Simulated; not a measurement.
# In2Pt: do energies and stresses tell the same story?

Computed with an electronic-structure code, DFT r2SCAN, scalar-relativistic, plane waves, PAW.

Cutoff 500 eV; k points 12×12×12 on the computed 3-atom cell (Γ-centred); Gaussian smearing, width 0.10 eV; no spin polarisation.

Relaxed cell: Fm-3m, a = 6.404 Å, b = 6.404 Å, c = 6.404 Å, α = 90.00°, β = 90.00°, γ = 90.00°, 3 atoms in the primitive cell. Whether it is the stable form of this composition wasn't checked.

Energies at zero smearing and pressures from the stress tensor, at volumes with shape and atoms relaxed:
| V (Å³/atom) | E − E(first) (meV/atom) | P (GPa) |
| --- | --- | --- |
| 20.576 | 0.00 | 7.81 |
| 21.233 | -23.09 | 3.55 |
| 21.890 | -30.22 | 0.00 |
| 22.546 | -24.05 | -2.94 |
| 23.203 | -6.80 | -5.37 |

Task: Check P = −dE/dV between neighbouring volumes, and get the bulk modulus from the pressures alone.

Result: With 1 eV/Å³ = 160.2 GPa:
```csv
middle V (Å³/atom),−ΔE/ΔV (GPa),mean P (GPa)
20.905,5.634,5.682
21.561,1.740,1.776
22.218,-1.506,-1.469
22.875,-4.208,-4.155
```

The two differ by 0.05 GPa at most. The mean of two end pressures misses the average over a step by about ΔV² P″/12, up to 0.07 GPa here; with that taken off 0.02 GPa remains. Around V = 21.890 Å³/atom, the two neighbours give B = −V ΔP/ΔV = 21.890 × 6.49 / 1.313 = 108.2 GPa, against B0 = 107.8 GPa from the Birch–Murnaghan fit of the energies.

Spin–orbit coupling is left out, which can shift energies with elements as heavy as these.

Wall times with 3 atoms in the input, where recorded: r2SCAN single point (5 runs), 17 to 73 s each; r2SCAN cell relaxation, 90 s. They ran on one thread of Arm Neoverse V1. Launch command: `dft run input.yaml --threads 1 --pin off --max-ram 2560MiB --backend cpu --events-out ev --progress --plain --runs-dir out`. Each time covers all that its run computed. The hosts were shared, and the program was a development build.
